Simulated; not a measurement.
# In2Bi: distorted cells

Theory: DFT PBEsol, scalar-relativistic, plane waves, PAW.

Settings: cutoff 420 eV, Γ-centred mesh 12×12×12 on the computed 3-atom cell, Gaussian smearing of 0.10 eV; no spin polarisation.

Reference cell:

```yaml
crystal:
  lattice:
    - [0.00000, 2.61847, 7.38971]
    - [2.23012, 0.00000, 7.38971]
    - [2.23012, 2.61847, 0.00000]
  atoms:
    - { symbol: In, position: [0.32970, 0.32970, 0.67030] }
    - { symbol: In, position: [0.67030, 0.67030, 0.32970] }
    - { symbol: Bi, position: [0.00000, 0.00000, 0.00000] }
```

Each variant moves atoms of this cell by the vectors given, if any (Å), and then applies a symmetric strain (tensor components, Cartesian axes). The reference cell isn't relaxed at this level. Energies are per atom at zero smearing, counted from the lowest variant. Pressure is positive in compression.

1. strain (xx yy zz yz xz xy, %) -2.62 -5.97 -3.32 0.00 0.21 0.00; moves: In1 (0.079, 0.000, -0.093); In2 (-0.079, 0.000, 0.093)
2. strain (xx yy zz yz xz xy, %) 5.27 -1.76 0.30 0.00 0.00 0.00; moves: In1 (0.000, -0.020, 0.010); In2 (0.000, -0.020, -0.010); Bi3 (0.000, 0.041, 0.000)
3. strain (xx yy zz yz xz xy, %) 0.92 1.87 2.90 0.00 0.00 0.00; moves: In1 (0.000, 0.000, -0.184); In2 (0.000, 0.000, 0.184)
4. strain (xx yy zz yz xz xy, %) 3.58 1.62 2.55 0.00 0.00 0.00; moves: In1 (0.000, 0.000, 0.037); In2 (0.000, 0.000, -0.037)
5. strain (xx yy zz yz xz xy, %) 2.28 5.29 5.27 0.00 0.00 0.00; moves: In1 (0.000, 0.000, 0.037); In2 (0.000, 0.000, -0.037)

| result | ΔE (meV/atom) | P (GPa) | largest force (eV/Å) |
| --- | --- | --- | --- |
| A | 68.1 | -3.23 | 0.71 |
| B | 34.4 | 4.87 | 0.64 |
| C | 71.8 | -4.91 | 0.13 |
| D | 26.7 | -3.82 | 0.06 |
| E | 0.0 | -2.83 | 0.07 |

**Question.** Which variant gave which result?

**Answer.** A is 3, B is 1, C is 5, D is 4, E is 2. The pressure falls as the cell grows: from the smallest volume to the largest the variants are 1, 2, 3, 4, 5.

Spin–orbit coupling is left out, which can shift energies with elements as heavy as these.

Time and hardware: 5 timed runs behind this (PBEsol single point; inputs of 3 atoms) needed 31 to 55 s of wall time each (median 39 s), on one thread (processor not recorded). The program was a development build.
